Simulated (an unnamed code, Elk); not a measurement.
**Where the states of CdO lie**

```yaml
crystal:
  lattice:
    - [0.00000, 2.34815, 2.34815]
    - [2.34815, 0.00000, 2.34815]
    - [2.34815, 2.34815, 0.00000]
  atoms:
    - { symbol: Cd, position: [0.00000, 0.00000, 0.00000] }
    - { symbol: O, position: [0.50000, 0.50000, 0.50000] }
```

Conventional cell: a = 4.696 Å, b = 4.696 Å, c = 4.696 Å, α = 90.00°, β = 90.00°, γ = 90.00°. Around Cd (atom 1) lie 6 O at 2.35 Å. Around O (atom 2) lie 6 Cd at 2.35 Å.

The geometry is COD entry 9006671, unchecked; take it as a test cell.

All numbers below come from DFT, PBE, all-electron APW+lo, Dirac cores, scalar-relativistic bands (Elk 11.2.3 with local patches).

Settings: a Γ-centred 10×10×10 k mesh, Fermi–Dirac smearing of 0.0272 eV, R·Kmax = 8 on the mean sphere radius, lmax = 10, no spin polarisation; the unnamed code's LAPW agrees with Elk's plain run of this crystal in finding no gap (where the two part, Elk's levels and gaps are left out).

(1) Which of the resolved shells contributes most within 0.3 eV of the Fermi level?

(2) Where is the centre of the filled Cd d states between -15 eV and the top of the filled states?

(3) Tabulate the density of states.

## Answers

(1) O p, with 66 % of all states there; Cd d follows with 17 %.

(2) -6.28 eV from the Fermi level.

(3) States per eV and cell, averaged over 0.6 eV, from -7.8 to 6.4 eV, with energies (bin centres) from the Fermi level; empty bins are left out. The partial columns, the largest 4 alone, are parts inside the muffin-tin spheres by angular momentum, or the part between the spheres (interstitial), summed over atoms of an element.
| E (eV) | total | Cd d | O p | interstitial | Cd s |
| --- | --- | --- | --- | --- | --- |
| -7.6 | 1.29 | 0.97 | 0.10 | 0.19 | 0.03 |
| -7.1 | 7.19 | 5.91 | 0.43 | 0.76 | 0.04 |
| -6.5 | 5.78 | 5.30 | 0.12 | 0.31 | 0.00 |
| -5.9 | 3.04 | 2.88 | 0.02 | 0.10 | 0.00 |
| -4.2 | 0.33 | 0.07 | 0.12 | 0.09 | 0.03 |
| -3.6 | 2.48 | 0.49 | 0.93 | 0.67 | 0.27 |
| -3.0 | 0.78 | 0.11 | 0.32 | 0.22 | 0.08 |
| -2.4 | 1.09 | 0.10 | 0.60 | 0.28 | 0.03 |
| -1.9 | 1.60 | 0.16 | 0.97 | 0.36 | 0.02 |
| -1.3 | 1.94 | 0.22 | 1.23 | 0.39 | 0.02 |
| -0.7 | 1.60 | 0.24 | 1.03 | 0.28 | 0.01 |
| -0.1 | 0.57 | 0.10 | 0.38 | 0.09 | 0.00 |
| 0.5 | 0.01 | 0.00 | 0.00 | 0.00 | 0.00 |
| 1.0 | 0.03 | 0.00 | 0.01 | 0.01 | 0.01 |
| 1.6 | 0.06 | 0.00 | 0.02 | 0.02 | 0.01 |
| 2.2 | 0.09 | 0.00 | 0.03 | 0.03 | 0.02 |
| 2.8 | 0.14 | 0.00 | 0.05 | 0.04 | 0.03 |
| 3.3 | 0.21 | 0.00 | 0.07 | 0.07 | 0.04 |
| 3.9 | 0.37 | 0.01 | 0.11 | 0.12 | 0.08 |
| 4.5 | 0.70 | 0.01 | 0.16 | 0.24 | 0.19 |
| 5.1 | 0.73 | 0.01 | 0.16 | 0.26 | 0.20 |
| 5.7 | 0.78 | 0.01 | 0.19 | 0.26 | 0.24 |
| 6.2 | 0.34 | 0.00 | 0.09 | 0.10 | 0.11 |

Wall-clock times with 2 atoms in the input: unnamed code, 17 s on one thread (processor not recorded). The unnamed code was a development build.
